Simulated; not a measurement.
Input and output of a band-structure calculation on a 10-atom cell of ZnGeO₃ (R-3) from a materials database (PBE). The geometry is the r2SCAN+rVV10 minimum.

Input file:
```yaml
crystal:
  lattice:
    - [2.4785500659, 1.4309915478, 4.5950158639]
    - [-2.4785500659, 1.4309915478, 4.5950158639]
    - [0.0, -2.8619830955, 4.5950158639]
  atoms:
    - { symbol: Zn, position: [0.6328163508, 0.6328163508, 0.6328163508] }
    - { symbol: Zn, position: [0.3671836492, 0.3671836492, 0.3671836492] }
    - { symbol: Ge, position: [0.843949095, 0.843949095, 0.843949095] }
    - { symbol: Ge, position: [0.156050905, 0.156050905, 0.156050905] }
    - { symbol: O, position: [0.5613913282, 0.9531647087, 0.2151517975] }
    - { symbol: O, position: [0.9531647087, 0.2151517975, 0.5613913282] }
    - { symbol: O, position: [0.2151517975, 0.5613913282, 0.9531647087] }
    - { symbol: O, position: [0.4386086718, 0.0468352913, 0.7848482025] }
    - { symbol: O, position: [0.7848482025, 0.4386086718, 0.0468352913] }
    - { symbol: O, position: [0.0468352913, 0.7848482025, 0.4386086718] }
kpoints:
  mp_grid: { grid: [6, 6, 6] }
  band_path:
    path:
      - [[0.0, 0.0, 0.0], [-0.5, -0.5, -0.5], [-0.5, -0.2313226688763, -0.7686773311237]]
      - [[-0.2313226688763, 0.2313226688763, -0.5], [-5.353043331701e-18, 6.532594958971e-17, -0.5], [0.0, 0.0, 0.0], [-5.136279994674e-17, 0.3656613344382, -0.3656613344382]]
      - [[-0.3656613344382, 1.005692929724e-16, -0.6343386655618], [-0.5, 1.005692929724e-16, -0.5], [0.0, 0.0, 0.0]]
    npoints: 10
hamiltonian:
  xc: pbe
scf:
  occupations: { method: fermi_dirac, width: 0.02 }
  n_extra_bands: 6
output:
  forces: true
  stress: true
  eigenvalues: true
```

Run as `dft run input.yaml --threads 4 --pin off --max-ram 6451MiB --backend cpu --events-out ev --progress --plain --runs-dir out`. Wall time 12 s on 4 threads of Intel(R) Xeon(R) Processor @ 2.50GHz (Skylake/Cascade Lake) (shared host), load about 0.9 per core; peak host memory 0.57 GiB.

The output, standing remarks left out:
```
scf.n_extra_bands = 6 over 44 filled bands (N_el = 88.0): the run solves 50 bands
Functional definition: PBE
Crystal: 10 atoms, lattice volume = 97.785 Å³
Basis set: ecut = 420 eV, 1887 PW (Γ)
Symmetry: 6 space group operations
Space group: R-3 (ITA 148)
k-points: 40 of 216
SCF converged after 7 iterations
Free energy (F): -18632.921724 eV
Fermi energy:    10.478937 eV
--- Per-component energies (eV) ---
  E_band       = -61.196467
  E_kinetic    = 1549.271016
  E_local      = -9256.762241
  E_nonlocal   = 2384.086397
  E_hartree    = 3870.328672
  E_xc         = -866.533070
  E_vxc        = -797.480179
  E_paw        = -8672.882159
  E_vpaw       = -1680.982671
  E_ewald      = -7640.445185
--- Forces (eV/Å), atoms counted from 1 ---
  atom   1  Zn      0.00000      0.00000    -0.02201
  atom   2  Zn      0.00000      0.00000      0.02201
  atom   3  Ge      0.00000      0.00000      0.02117
  atom   4  Ge      0.00000      0.00000    -0.02117
  atom   5  O       0.00541    -0.10387      0.25307
  atom   6  O     -0.09266      0.04725      0.25307
  atom   7  O       0.08725      0.05662      0.25307
  atom   8  O     -0.00541      0.10387    -0.25307
  atom   9  O     -0.08725    -0.05662    -0.25307
  atom  10  O       0.09266    -0.04725    -0.25307
--- Stress (GPa, compression-positive) ---
       11.075396       0.000000       0.000000
        0.000000      11.075396       0.000000
        0.000000       0.000000      10.264274
  P = ⅓ Tr σ = 10.8050 GPa (108.050 kbar)
```

Levels along the path, in eV from the valence top (v1 is the last filled band, c1 the first empty one):
```
point  distance (1/Å)     v3     v2     v1    c1    c2    c3
    Γ            0.00  -0.32  -0.14  -0.14  2.62  6.24  6.96
    ·            0.14  -0.37  -0.09  -0.09  2.88  6.26  6.91
    ·            0.27  -0.43  -0.07  -0.07  3.48  6.27  6.80
    ·            0.41  -0.48  -0.13  -0.13  4.17  6.18  6.75
    ·            0.55  -0.50  -0.20  -0.20  4.81  5.92  6.83
    T            0.68  -0.50  -0.24  -0.24  5.20  5.66  6.88
    ·            0.82  -0.52  -0.36  -0.25  5.33  5.74  6.94
    ·            0.96  -0.59  -0.56  -0.27  5.64  5.93  7.07
    ·            1.09  -0.63  -0.51  -0.29  5.95  6.14  7.18
    ·            1.23  -0.64  -0.29  -0.26  6.09  6.32  7.14
   H₂            1.36  -0.60  -0.24  -0.11  6.05  6.40  6.88
   H₀            1.36  -0.60  -0.24  -0.11  6.05  6.40  6.88
    ·            1.42  -0.59  -0.24  -0.07  6.02  6.41  6.74
    ·            1.54  -0.58  -0.25  -0.04  5.95  6.38  6.53
    ·            1.66  -0.50  -0.31  -0.06  5.90  6.25  6.50
    ·            1.78  -0.56  -0.32  -0.07  5.90  6.13  6.54
    ·            1.89  -0.68  -0.30  -0.08  5.93  6.04  6.59
    L            1.95  -0.71  -0.29  -0.08  5.95  6.02  6.60
    ·            2.03  -0.65  -0.30  -0.07  5.77  6.02  6.72
    ·            2.18  -0.54  -0.31  -0.02  5.02  6.08  7.06
    ·            2.33  -0.44  -0.27   0.00  4.15  6.15  7.35
    ·            2.49  -0.38  -0.18  -0.03  3.30  6.22  7.24
    ·            2.64  -0.35  -0.14  -0.11  2.71  6.24  7.00
    Γ            2.72  -0.32  -0.14  -0.14  2.62  6.24  6.96
    ·            2.81  -0.37  -0.13  -0.11  2.75  6.24  7.02
    ·            3.00  -0.45  -0.12  -0.03  3.56  6.18  7.38
    ·            3.18  -0.51  -0.13  -0.01  4.60  6.05  7.35
    ·            3.37  -0.59  -0.18  -0.04  5.56  5.99  6.92
    ·            3.55  -0.50  -0.23  -0.08  5.94  6.34  6.63
   S₀            3.64  -0.42  -0.24  -0.08  5.99  6.45  6.62
   S₂            3.64  -0.42  -0.24  -0.08  5.99  6.45  6.62
    ·            3.71  -0.38  -0.24  -0.09  6.03  6.41  6.74
    ·            3.78  -0.36  -0.24  -0.09  6.06  6.36  6.90
    ·            3.85  -0.36  -0.23  -0.10  6.10  6.31  7.07
    ·            3.92  -0.36  -0.23  -0.10  6.13  6.27  7.21
    F            3.99  -0.36  -0.22  -0.11  6.15  6.26  7.29
    ·            4.16  -0.38  -0.29  -0.15  5.75  6.27  7.29
    ·            4.33  -0.53  -0.36  -0.09  4.92  6.22  7.37
    ·            4.50  -0.35  -0.32  -0.04  3.94  6.22  7.34
    ·            4.67  -0.34  -0.16  -0.06  3.03  6.24  7.08
    Γ            4.85  -0.32  -0.14  -0.14  2.62  6.24  6.96
```

PBE gives an indirect gap of 2.62 eV, from L–Γ (0.50 of the way from L) to Γ; the least direct gap is 2.76 eV at Γ. Edges are sought over the mesh and the listed points. With the atoms held, the mean pressure is +10.81 GPa (compression positive). The largest force is 0.27 eV/Å.

Spin-unpolarised throughout; all numbers are computed.

Spin-orbit coupling is left out.
